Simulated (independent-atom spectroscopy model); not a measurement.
# Photoelectron survey of BaCuAs

Material: BaCuAs, density 6.026 g/cm³ (from a DFT-relaxed cell). Peak areas are calculated for a homogeneous solid (computed cross sections, dipole angular factors, TPP-2M paths, tabulated binding energies of the elements, no chemical shifts). The TPP-2M gap parameter is set to 0, which shortens the paths if the solid is an insulator. At this photon energy non-dipole terms are ignored and TPP-2M is extrapolated. Listed are full shells bound by more than 14 eV, with kinetic energy above 150 eV and area above 1 % of the strongest (a doublet is listed only if both partners pass the cuts on binding and kinetic energy, and then whole if its stronger partner passes 1 %); Auger lines and the 2s levels of N, O and F are left out, and shallow levels are bands in real solids.

Conditions: photon energy 5414.7 eV, 54.7° between source and analyser.

```
binding energy (eV)  assignment  relative intensity
               14.8    Ba 5p3/2                 3.5
               17.0    Ba 5p1/2                 2.0
               30.3       Ba 5s                 2.6
               41.7       As 3d                 2.0
               75.1    Cu 3p3/2                 6.0
               77.3    Cu 3p1/2                 3.2
               89.9    Ba 4d5/2                10.8
               92.6    Ba 4d3/2                 7.8
              122.5       Cu 3s                 8.7
              141.2    As 3p3/2                11.7
              146.2    As 3p1/2                 6.3
              178.6    Ba 4p3/2                23.7
              192.0    Ba 4p1/2                13.2
              204.7       As 3s                13.1
              253.5       Ba 4s                13.9
              780.5    Ba 3d5/2                55.3
              795.7    Ba 3d3/2                39.8
              932.7    Cu 2p3/2                42.8
              952.3    Cu 2p1/2                22.9
             1063.0    Ba 3p3/2               100.0
             1096.7       Cu 2s                50.8
             1137.0    Ba 3p1/2                54.7
             1293.0       Ba 3s                49.3
             1323.6    As 2p3/2                74.0
             1359.1    As 2p1/2                39.9
             1527.0       As 2s                65.6
```

Task: How do the shares of the listed intensity compare with the atomic fractions?

Result: Ba: 52.0 % of the intensity, 33.3 % of the atoms; As: 29.4 % of the intensity, 33.3 % of the atoms; Cu: 18.6 % of the intensity, 33.3 % of the atoms. Subshell cross sections and mean free paths differ from peak to peak.
